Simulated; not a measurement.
Write the native input for the program that does the following.

| Quantity | Value |
| --- | --- |
| Task | density of states |
| Functional | PBE |
| Potentials or basis | all-electron PAW datasets made for the crystal |
| Cutoff | 280 eV (chosen from the basis error) |
| k mesh | 8 × 8 × 8 |
| Occupations | fermi-dirac, width 0.05 eV |
| Spin | no spin polarisation |

The system is BiO.

```
Bi O
1.0
     1.99990    1.15464    3.12233
    -1.99990    1.15464    3.12233
     0.00000   -2.30928    3.12233
Bi O
1 1
Direct
  0.00727 0.00727 0.00727
  0.26773 0.26773 0.26773
```

The cell comes from a database or a generator and needn't be the stable form of this composition.

The input as run:

input.yaml

```yaml
crystal:
  lattice:
    - [1.9998985427, 1.154641962, 3.1223286876]
    - [-1.9998985427, 1.154641962, 3.1223286876]
    - [0.0, -2.309283924, 3.1223286876]
  atoms:
    - { symbol: Bi, position: [0.007272, 0.007272, 0.007272] }
    - { symbol: O, position: [0.267728, 0.267728, 0.267728] }
kpoints:
  mp_grid: { grid: [8, 8, 8] }
scf:
  occupations: { method: fermi_dirac, width: 0.05 }
hamiltonian:
  xc: pbe
  pseudopotentials: { kind: all_electron, datasets: crystal }
output:
  forces: true
  stress: true
  eigenvalues: true
  dos: { projected: false, de: 0.1, e_range: [-14, 10] }
```

Potentials or basis: all-electron PAW datasets made for the crystal.

Launch:

```sh
$ dft run input.yaml --threads 1 --pin off --max-ram 3072MiB --backend cpu --events-out ev --progress --plain --runs-dir out
```

It gave:

```
Pressure               : 0.4 GPa
Largest force          : 0.014 eV/Å
Band gap on the k mesh : none (metal or under the smearing width)
```

Caveat: the program warned that the printed levels may be off, so bands, gaps and densities of states are rough; spin-orbit coupling is left out, which moves the levels of the heavy elements; an odd number of electrons without spin polarisation forces a metal; a magnetic or distorted state may lie lower.

Wall time 19 s on 1 thread of AMD EPYC 7R13 Processor (Zen 3), on a shared host, peak memory 0.67 GiB.
